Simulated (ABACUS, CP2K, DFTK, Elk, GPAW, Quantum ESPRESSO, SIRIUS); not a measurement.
## The bulk modulus of Pt

Symmetry: Fm-3m, No. 225, cubic system. Conventional cell: a = 3.922 Å, b = 3.922 Å, c = 3.922 Å, α = 90.00°, β = 90.00°, γ = 90.00°. Pt (site symmetry m-3m) has 12 Pt at 2.77 Å as nearest neighbours.

```tsv
rung	level	program and potentials	cutoff (eV)	k mesh	smearing	task	core time	chip	bulk modulus (GPa)	notes
GGA	PBE	ABACUS, unnamed-code NC PBE, plane waves	1143	10 × 10 × 10	fermi-dirac 0.05	equation of state	-	Intel Xeon Platinum 8559C Emerald Rapids	248.0	fit through 4 volumes
GGA	OLYP	GPAW, PAW data sets generated for this functional	600	9 × 9 × 9	fermi-dirac 0.05	equation of state	-	Arm Neoverse V1	246.1	-
GGA	RPBE	SIRIUS, PseudoDojo 0.4.1 PBE standard (scalar relativistic)	1152	8 × 8 × 8	fermi-dirac 0.05	eos task	-	AMD EPYC 9R45 Zen 5	235.0	potentials made for PBE
GGA + dispersion	PBEsol+D3(BJ)	GPAW, PAW data sets generated for this functional	600	9 × 9 × 9	fermi-dirac 0.05	equation of state	-	Arm Neoverse V1	313.3	-
GGA	OLYP	ABACUS, GBRV ultrasoft 1.5 PBE, plane waves	544	10 × 10 × 10	fermi-dirac 0.05	equation of state	-	AMD EPYC 7R43 Zen 3	244.8	potentials made for PBE; fit through 4 volumes
GGA	PBEsol	GPAW, PAW data sets generated for this functional	600	12 × 12 × 12	fermi-dirac 0.05	equation of state	-	Arm Neoverse V1	282.9	-
LDA	LDA	Quantum ESPRESSO, PseudoDojo 0.4.1 SR LDA standard	1034	12 × 12 × 12	fermi-dirac 0.05	equation of state	1.8 min	Arm Neoverse V2	307.0	-
GGA	PBE	ABACUS, PseudoDojo NC SR 0.4.1 PBE standard, plane waves	1143	12 × 12 × 12	fermi-dirac 0.05	equation of state	-	Intel Xeon Platinum 8259CL Skylake/Cascade Lake	249.3	-
GGA	PBEsol	SIRIUS, all-electron FP-LAPW, apw+lo standard	-	12 × 12 × 12	fermi-dirac 0.05	equation of state	-	AMD EPYC 9R45 Zen 5	286.4	-
GGA	PBEsol	SIRIUS, PseudoDojo 0.4.1 PBEsol standard (scalar relativistic)	1152	12 × 12 × 12	fermi-dirac 0.05	equation of state	-	Arm Neoverse V1	287.3	-
GGA + dispersion	PBE+D3(BJ)	SIRIUS, all-electron FP-LAPW, apw+lo standard	-	12 × 12 × 12	fermi-dirac 0.05	equation of state	-	Arm Neoverse V2	275.8	-
LDA	LDA	Elk, all-electron APW+lo, large basis	-	12 × 12 × 12	fermi-dirac 0.05	equation of state	-	Arm Neoverse V1	305.8	-
GGA	AM05	DFTK, SPMS 1.0 (PBE)	816	9 × 9 × 9	fermi-dirac 0.05	equation of state	-	Intel Xeon Platinum 8259CL Skylake/Cascade Lake	292.9	potentials made for PBE
meta-GGA	r2SCAN	CP2K, POTENTIAL_UZH Pt GTH-SCAN-q18; TZVP-MOLOPT-SCAN-GTH basis	-	12 × 12 × 12	fermi-dirac 0.05	equation of state	-	Intel Xeon Platinum 8488C Sapphire Rapids	266.4	atomic basis
```

Times are single runs on shared hosts, so they are rough; meshes, cutoffs and the tasks' sizes weigh on the time. All rows: no spin polarisation. Smearing widths are in eV. The cell comes from a database and isn't always the measured one. For a metal such meshes aren't converged. Meshes differ between rows, which moves values too. Meshes are those of the run's cell of 1 atom unless a note names another. Runs on faulty files, with rough fits or with known faults for this quantity aren't shown. No row holds spin-orbit coupling.

By rung: LDA 305.8 to 307.0; GGA 235.0 to 292.9; GGA + dispersion 275.8 to 313.3; meta-GGA in atomic bases 266.4 (GPa).

Quantum ESPRESSO was version 7.5.
